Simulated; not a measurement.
# Vibrational response of BP at 3 GPa

These are results of an electronic-structure code, DFT LDA, scalar-relativistic, plane waves, PAW, not measurements. Settings: 420 eV plane-wave cutoff, Γ-centred 12×12×6 mesh, fixed occupations. No spin polarisation. Phonons by linear response, acoustic sum rule imposed.

The cell, relaxed at 3 GPa:
```
CELL_PARAMETERS angstrom
3.14071 0.00000 0.00000
-1.57035 2.71993 0.00000
0.00000 0.00000 5.21320
ATOMIC_POSITIONS crystal
B 0.66667 0.33333 0.50053
B 0.33333 0.66667 0.00053
P 0.66667 0.33333 0.87447
P 0.33333 0.66667 0.37447
```

The run warned that the force constants aren't converged on this k mesh, so the frequencies and all that is formed from them are rough.

(1) Give the high-frequency dielectric tensor ε∞.

(2) Give the Born effective charges.

(3) How large is the static dielectric tensor with the ions free to move, and what share of it is ionic?

Answers

(1)
```
8.98 0.00 0.00
0.00 8.98 0.00
0.00 0.00 9.46
```

(2)
```tsv
atom	Z*xx	Z*yy	Z*zz	mean
B (atom 1)	-0.71	-0.71	-0.72	-0.72
P (atom 3)	0.71	0.71	0.72	0.72
```

(3)
```
9.2 0.0 0.0
0.0 9.2 0.0
0.0 0.0 9.7
```
The ions give 2 % of its trace.

This wurtzite form isn't the usual stable structure of the compound at low pressure.

Cost: 1 run of about 1.6 core-minutes, on Intel Xeon Platinum 8488C (Sapphire Rapids) (shared hosts).